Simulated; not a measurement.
## TiSi: one atom moved along a line

These are results of DFT PBEsol, scalar-relativistic, plane waves, PAW, not measurements. Cutoff 420 eV, Γ-centred 6×12×8 k-points, Gaussian smearing of 0.15 eV. No spin polarisation. Energies are free energies at this smearing, counted from the undisturbed cell; pressure is positive in compression.

The starting cell (relaxed at this level; it needn't be the usual structure):

```
Ti Si
1.0
     6.45181    0.00000    0.00000
     0.00000    3.62244    0.00000
     0.00000    0.00000    4.96380
Ti Si
4 4
Direct
  0.67611 0.25000 0.37059
  0.32389 0.75000 0.62941
  0.82389 0.75000 0.87059
  0.17611 0.25000 0.12941
  0.54412 0.25000 0.85363
  0.45588 0.75000 0.14637
  0.95588 0.75000 0.35363
  0.04412 0.25000 0.64637
```

Atom 1 (Ti) is moved by x along the Cartesian unit vector (0.000, 0.000, 1.000); the cell and all other atoms stay fixed. The cell is metallic on the mesh throughout.

```
  x (Å)  ΔE (meV/cell) force along x on the moved atoms (eV/Å) pressure (GPa)
-0.1000           59.8                                     1.18             0.2
-0.0600           21.8                                     0.72             0.1
-0.0200            2.6                                     0.25             0.0
 0.0000            0.0                                     0.01             0.0
 0.0400            9.3                                    -0.48             0.0
 0.0800           38.3                                    -0.98             0.1
 0.1000           60.4                                    -1.23             0.2
```

Run times: 7 of the runs behind this (PBEsol single point; inputs of 8 atoms) needed 21 to 73 s of wall time each (median 73 s), on 2 threads of Arm Neoverse N1 or Intel Xeon Platinum 8259CL (Skylake/Cascade Lake). Launch command: `dft run input.yaml --threads 2 --pin off --max-ram 5120MiB --backend cpu --events-out ev --progress --plain --runs-dir out`. The hosts were shared with other jobs. The program was a development build.
